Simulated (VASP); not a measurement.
# HfH2 (I4/mmm) in VASP: equation of state, part 2 of 2

VASP 6.6.1. The steps go on from the part before.

### 4 Equation of state, PBE, 8.62 Å³/atom (volume scaled by 0.98)

The input, INCAR:

```
SYSTEM = HfH2
ALGO = Normal ; EDIFF = 1E-7
ENCUT = 520 ; GGA = PE
ISIF = 2 ; ISMEAR = -1
LASPH = .TRUE. ; LCHARG = .FALSE.
LREAL = .FALSE. ; LWAVE = .FALSE.
NBANDS = 13 ; NELM = 100
PREC = Accurate ; SIGMA = 0.05
```

The input, KPOINTS:

```
k-points
0
G
  11 11 11
  0 0 0
```

The input, POSCAR:

```
HfH2
1.0
   -1.7273285074      1.7273285074      2.1658653309
    1.7273285074     -1.7273285074      2.1658653309
    1.7273285074      1.7273285074     -2.1658653309
Hf H
1 2
Direct
    0.0000000000      0.0000000000      0.0000000000
    0.2500000000      0.7500000000      0.5000000000
    0.7500000000      0.2500000000      0.5000000000
```

Run with:

```bash
> cat potpaw_PBE.64/Hf_pv/POTCAR potpaw_PBE.64/H/POTCAR > POTCAR
> mpirun -np 1 vasp_std > vasp.out
```

Run time: 63 s. Hardware: 1 thread of AMD EPYC 7R43 (Zen 3), shared host; peak memory 0.14 GiB.

The run converged. Its results:

```yaml
Free_energy: -18.1409 eV
Pressure: 1.7 GPa
Band_gap_on_the_k_mesh: none (metal or under the smearing width)
```

### 5 Equation of state, PBE, 8.97 Å³/atom (volume scaled by 1.02)

The input, INCAR:

```
  PREC = Accurate
  ENCUT = 520
  EDIFF = 1E-7
  ISMEAR = -1
  SIGMA = 0.05
  LREAL = F
  LASPH = T
  NELM = 80
  ALGO = Normal
  ISIF = 2
  LWAVE = F
  LCHARG = F
  GGA = PE
  NBANDS = 13
```

The input, KPOINTS:

```
Automatic mesh
0
Gamma
  11 11 11
```

The input, POSCAR:

```
HfH2
1.0
   -1.7505168919      1.7505168919      2.1949408182
    1.7505168919     -1.7505168919      2.1949408182
    1.7505168919      1.7505168919     -2.1949408182
Hf H
1 2
Direct
    0.0000000000      0.0000000000      0.0000000000
    0.2500000000      0.7500000000      0.5000000000
    0.7500000000      0.2500000000      0.5000000000
```

Potentials or basis: VASP PAW PBE potentials, release 64 (Hf_pv, H).

Run with:

```bash
> cat potpaw_PBE.64/Hf_pv/POTCAR potpaw_PBE.64/H/POTCAR > POTCAR
> mpirun -np 1 vasp_std > vasp.out
```

OUTCAR:

```text
PREC = Accurate
   ENCUT = 520
   EDIFF = 1E-7
   ISMEAR = -1
   LREAL = F
   LASPH = T
   NELM = 80
   ISIF = 2
   GGA = PE

 Found    126 irreducible k-points:

 Following reciprocal coordinates:
            Coordinates               Weight
  0.000000  0.000000  0.000000      1.000000
  0.090909  0.000000  0.000000      8.000000
  0.181818  0.000000  0.000000      8.000000
  0.272727  0.000000  0.000000      8.000000
  0.363636  0.000000 -0.000000      8.000000
  0.454545  0.000000  0.000000      8.000000
   k-points           NKPTS =    126   k-points in BZ     NKDIM =    126   number of bands    NBANDS=     13
   number of dos      NEDOS =    301   number of ions     NIONS =      3
   total plane-waves  NPLWV =  21952
   dimension x,y,z NGX =    28 NGY =   28 NGZ =   28
   dimension x,y,z NGXF=    56 NGYF=   56 NGZF=   56
   ions per type =               1   2
   NGX,Y,Z   is equivalent  to a cutoff of  14.07, 14.07, 14.07 a.u.
   NGXF,Y,Z  is equivalent  to a cutoff of  28.14, 28.14, 28.14 a.u.
 SYSTEM =  unknown system
   PREC   = accura    normal or accurate (medium, high low for compatibility)
   ISTART =      0    job   : 0-new  1-cont  2-samecut
   ICHARG =      2    charge: 1-file 2-atom 10-const
[... 63 lines left out ...]
  band No.  band energies     occupation
      1     -25.8240      2.00000
      2     -25.8240      2.00000
      3     -25.7686      2.00000
      4      -5.9327      2.00000
      5       3.8056      2.00000
      6       4.8085      1.99986
      7       4.8085      1.99986
      8       5.6051      0.00336
      9       7.0636      0.00000
     10       8.3682      0.00000
     11      16.3240      0.00000
     12      16.9944      0.00000
     13      16.9944      0.00000
[... 66 lines left out ...]
  band No.  band energies     occupation
      1     -26.3164      2.00000
      2     -25.9279      2.00000
      3     -25.8181      2.00000
      4      -3.1128      2.00000
      5      -0.0626      2.00000
      6       4.4977      2.00000
      7       5.8377      0.00003
      8       8.8775      0.00000
      9       9.7512      0.00000
     10       9.7664      0.00000
     11      11.5282      0.00000
     12      16.4168      0.00000
     13      16.4216      0.00000

 [... further k-points ...]
[... 5 lines left out ...]
  --------------------------------------------------------------------------------------
  -------------------------------------------------------------------------------------
  Total       -0.6666307     -0.6666307     -0.6912305      0.0000000      0.0000000      0.0000000
  in kB      -39.6990808    -39.6990808    -41.1640445      0.0000000      0.0000000      0.0000000
  external PRESSURE =     -40.1874021 kB  Pullay stress =       0.0000000 kB

 VOLUME and BASIS-vectors are now :
 -----------------------------------------------------------------------------
  energy-cutoff  :      520.00
  volume of cell :       26.90
      direct lattice vectors                 reciprocal lattice vectors
    -1.750516892  1.750516892  2.194940818     0.000000000  0.285629920  0.227796575
     1.750516892 -1.750516892  2.194940818     0.285629920  0.000000000  0.227796575
     1.750516892  1.750516892 -2.194940818     0.285629920  0.285629920  0.000000000

 POSITION                                       TOTAL-FORCE (eV/Angst)
 -----------------------------------------------------------------------------------
      0.00000      0.00000      0.00000         0.000000     -0.000000      0.000000
      1.75052      0.00000      1.09747         0.000000      0.000000      0.000000
      0.00000      1.75052      1.09747        -0.000000     -0.000000     -0.000000
 -----------------------------------------------------------------------------------
    total drift:                               -0.000000     -0.000000      0.000000

  FREE ENERGIE OF THE ION-ELECTRON SYSTEM (eV)
  ---------------------------------------------------
  free  energy   TOTEN  =       -18.1340491708 eV

  energy  without entropy=      -18.1291218347  energy(sigma->0) =      -18.13158550
```

OSZICAR:

```text
N       E                     dE             d eps       ncg     rms          rms(c)
DAV:   1     0.159729525553E+02    0.15973E+02   -0.64815E+03  3276   0.852E+02
DAV:   2    -0.184870184695E+02   -0.34460E+02   -0.33319E+02  4088   0.181E+02
DAV:   3    -0.193483063096E+02   -0.86129E+00   -0.85856E+00  4031   0.201E+01
DAV:   4    -0.193520398111E+02   -0.37335E-02   -0.37332E-02  3702   0.164E+00
DAV:   5    -0.193520641773E+02   -0.24366E-04   -0.24366E-04  4080   0.114E-01    0.449E+01
DAV:   6    -0.183575359590E+02    0.99453E+00   -0.64789E-01  3496   0.630E+00    0.285E+01
DAV:   7    -0.181752784996E+02    0.18226E+00   -0.88347E-01  3656   0.712E+00    0.548E+00
DAV:   8    -0.181378576841E+02    0.37421E-01   -0.17213E-01  3436   0.331E+00    0.283E+00
DAV:   9    -0.181341072682E+02    0.37504E-02   -0.99508E-03  3651   0.861E-01    0.613E-01
DAV:  10    -0.181340451525E+02    0.62116E-04   -0.13080E-03  4024   0.269E-01    0.288E-01
DAV:  11    -0.181340493023E+02   -0.41498E-05   -0.33359E-05  3799   0.503E-02    0.768E-02
DAV:  12    -0.181340490437E+02    0.25857E-06   -0.20294E-06  4133   0.108E-02    0.310E-02
DAV:  13    -0.181340491916E+02   -0.14789E-06   -0.74516E-07  3651   0.694E-03    0.188E-03
DAV:  14    -0.181340491708E+02    0.20761E-07   -0.18950E-08  1998   0.126E-03
   1 F= -.18134049E+02 E0= -.18131586E+02  d E =-.492734E-02
```

stdout:

```text
POSCAR found type information on POSCAR HfH
 POSCAR found :  2 types and       3 ions
 scaLAPACK will be used
 LDA part: xc-table for (Slater+PW92), standard interpolation
 POSCAR, INCAR and KPOINTS ok, starting setup
 FFT: planning ... GRIDC
 FFT: planning ... GRID_SOFT
 FFT: planning ... GRID
 WAVECAR not read
 entering main loop
```

Run time: 89 s. Hardware: 1 thread of AMD EPYC 7R43 (Zen 3), shared host; peak memory 0.16 GiB.

Results:

- Free energy: -18.1340 eV
- Pressure: -4.0 GPa
- Band gap on the k mesh: none (metal or under the smearing width)

### 6 Equation of state, PBE, 9.14 Å³/atom (volume scaled by 1.04)

The input, INCAR:

```
SYSTEM = HfH2
  ALGO = Normal
  EDIFF = 1E-7
  ENCUT = 520
  GGA = PE
  ISIF = 2
  ISMEAR = -1
  LASPH = .TRUE.
  LCHARG = .FALSE.
  LREAL = .FALSE.
  LWAVE = .FALSE.
  NBANDS = 13
  NELM = 80
  PREC = Accurate
  SIGMA = 0.05
```

The input, KPOINTS:

```
k-points
0
G
  11 11 11
  0 0 0
```

The input, POSCAR:

```
HfH2
1.0
   -1.7618842032      1.7618842032      2.2091940800
    1.7618842032     -1.7618842032      2.2091940800
    1.7618842032      1.7618842032     -2.2091940800
Hf H
1 2
Direct
    0.0000000000      0.0000000000      0.0000000000
    0.2500000000      0.7500000000      0.5000000000
    0.7500000000      0.2500000000      0.5000000000
```

Potentials or basis: VASP PAW PBE potentials, release 64 (Hf_pv, H).

Run with:

```bash
> cat potpaw_PBE.64/Hf_pv/POTCAR potpaw_PBE.64/H/POTCAR > POTCAR
> mpirun -np 1 vasp_std > vasp.out
```

Run time: 1.7 min. Hardware: 1 thread of AMD EPYC 7R43 (Zen 3), shared host; peak memory 0.16 GiB.

It converged, with:

- Free energy: -18.1173 eV
- Pressure: -6.5 GPa
- Band gap on the k mesh: none (metal or under the smearing width)

### 7 Equation of state, PBE, 9.32 Å³/atom (volume scaled by 1.06)

The input, INCAR:

```
SYSTEM = HfH2
PREC     = Accurate       ! precision mode
ENCUT    = 520            ! plane-wave cutoff, eV
EDIFF    = 1E-7           ! SCF threshold, eV
ISMEAR   = -1             ! smearing method
SIGMA    = 0.05           ! smearing width, eV
LREAL    = .False.        ! projectors in reciprocal space
LASPH    = .True.         ! aspherical terms in the spheres
NELM     = 60             ! most SCF steps
ALGO     = Normal         ! electronic algorithm
ISIF     = 2              ! what is computed and relaxed
LWAVE    = .False.        ! write WAVECAR
LCHARG   = .False.        ! write CHGCAR
GGA      = PE             ! functional
NBANDS   = 13             ! bands
```

The input, KPOINTS:

```
Automatic mesh
0
Gamma
  11 11 11
  0 0 0
```

The input, POSCAR:

```
HfH2
1.0
   -1.7731066982      1.7731066982      2.2232657593
    1.7731066982     -1.7731066982      2.2232657593
    1.7731066982      1.7731066982     -2.2232657593
Hf H
1 2
Direct
    0.0000000000      0.0000000000      0.0000000000
    0.2500000000      0.7500000000      0.5000000000
    0.7500000000      0.2500000000      0.5000000000
```

Run with:

```bash
> cat potpaw_PBE.64/Hf_pv/POTCAR potpaw_PBE.64/H/POTCAR > POTCAR
> mpirun -np 1 vasp_std > vasp.out
```

Run time: 82 s. Hardware: 1 thread of AMD EPYC 7R43 (Zen 3), shared host; peak memory 0.15 GiB.

Results (log left out):

```
Free energy            : -18.0927 eV
Pressure               : -8.7 GPa
Band gap on the k mesh : none (metal or under the smearing width)
```

### 8 Equation of state, PBE

Potentials or basis: VASP PAW PBE potentials, release 64 (Hf_pv, H).

This step only gathers the single runs of the series.

What came out:

* Equilibrium volume: 8.73 Å³/atom
* Bulk modulus at fixed shape and positions: 148 GPa
* Pressure derivative of the bulk modulus: 3.9

Energy against volume, from the lowest point:
```tsv
volume (Å³/atom)	energy (meV/atom)
8.265	12.17
8.440	4.37
8.616	0.44
8.792	0.00
8.968	2.73
9.144	8.33
9.320	16.52
```

Caveat: the cell was scaled at fixed shape and fractional positions, which overstates the stiffness of a crystal with free parameters, most of all of layers and chains.
